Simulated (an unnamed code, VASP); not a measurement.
CaF2: VASP beside the unnamed code

INCAR

```
SYSTEM = CaF2
ALGO = Normal
EDIFF = 1E-8
ENCUT = 520
GGA = PE
ISIF = 2
ISMEAR = -1
LASPH = .TRUE.
LCHARG = .FALSE.
LEFG = .TRUE.
LREAL = .FALSE.
LWAVE = .FALSE.
NBANDS = 60
NELM = 100
PREC = Accurate
SIGMA = 0.02
```

File KPOINTS:

```
k-points
0
G
  4 6 3
  0 0 0
```

File POSCAR:

```
CaF2
1.0
    5.9290983300      0.0000000000      0.0000000000
    0.0000000000      3.5636170700      0.0000000000
    0.0000000000      0.0000000000      6.9917818600
Ca F
4 8
Direct
    0.2490696800      0.2500000000      0.8881407700
    0.7509303200      0.7500000000      0.1118592300
    0.7490696800      0.2500000000      0.6118592300
    0.2509303200      0.7500000000      0.3881407700
    0.4785842300      0.2500000000      0.1657371900
    0.5214157700      0.7500000000      0.8342628100
    0.9785842300      0.2500000000      0.3342628100
    0.0214157700      0.7500000000      0.6657371900
    0.6434892600      0.7500000000      0.4264809500
    0.3565107400      0.2500000000      0.5735190500
    0.1434892600      0.7500000000      0.0735190500
    0.8565107400      0.2500000000      0.9264809500
```

Input for the unnamed code:

```yaml
crystal:
  lattice:
    - [5.92909833, 0.0, 0.0]
    - [0.0, 3.56361707, 0.0]
    - [0.0, 0.0, 6.99178186]
  atoms:
    - { symbol: Ca, position: [0.24906968, 0.25, 0.88814077] }
    - { symbol: Ca, position: [0.75093032, 0.75, 0.11185923] }
    - { symbol: Ca, position: [0.74906968, 0.25, 0.61185923] }
    - { symbol: Ca, position: [0.25093032, 0.75, 0.38814077] }
    - { symbol: F, position: [0.47858423, 0.25, 0.16573719] }
    - { symbol: F, position: [0.52141577, 0.75, 0.83426281] }
    - { symbol: F, position: [0.97858423, 0.25, 0.33426281] }
    - { symbol: F, position: [0.02141577, 0.75, 0.66573719] }
    - { symbol: F, position: [0.64348926, 0.75, 0.42648095] }
    - { symbol: F, position: [0.35651074, 0.25, 0.57351905] }
    - { symbol: F, position: [0.14348926, 0.75, 0.07351905] }
    - { symbol: F, position: [0.85651074, 0.25, 0.92648095] }
kpoints:
  mp_grid: { grid: [4, 6, 3] }
scf:
  occupations: { method: fermi_dirac, width: 0.02 }
hamiltonian:
  xc: pbe
  pseudopotentials: { kind: paw }
output:
  forces: true
  stress: true
  populations: true
  efg: { quadrupole_moments_barn: { Ca: -0.0408 }, contact_densities: true }
```

The cell comes from a database or a generator and needn't be the stable form of this composition.

Alike in both runs: task electric field gradients; functional PBE; k mesh 4 × 6 × 3; occupations fermi-dirac, width 0.02 eV; no spin polarisation.

|  | VASP | unnamed code |
| --- | --- | --- |
| version | VASP 6.6.1 | unnamed code |
| potentials or method | VASP PAW PBE potentials, release 64 (Ca_sv, F) | plane-wave PAW, scalar-relativistic |
| plane-wave cutoff (eV) | 520 | 420 |
| valence electrons in the cell | 96 | 96 |

|  | VASP | unnamed code | unnamed code less VASP |
| --- | --- | --- | --- |
| gap on the k mesh at the Fermi level (eV) | 7.79 | 7.81 | +0.022 |
| pressure (GPa) | 3.7 | 3.4 | -0.31 |
| largest component of the traceless stress (GPa) | 0.11 | 0.17 | +0.062 |
| rms of the force components (eV/Å) | 0.010 | 0.017 | +0.0072 |
| Vzz of the field gradient on the site that differs most (V/Å²) | -18.2 | -17.6 | +0.61 |

Atom by atom the forces differ by 0.009 eV/Å (rms over components).

Caveats: an odd mesh through Γ misses points on the zone boundary, where band edges often lie. A hybrid or GW would open this gap; PBE tends to underestimate it.

Cost of the runs:

- unnamed code: 10 s of wall time on 1 thread of an Intel Xeon Platinum 8375C (Ice Lake), started by `dft run input.yaml --threads 1 --pin off --max-ram 2560MiB --backend cpu --events-out ev --progress --plain --runs-dir out`.

Each time is that of a single run on a host shared with other jobs, which can slow it. A time includes anything else that the run computed. The unnamed code was a development build. These times show the scale of the cost.
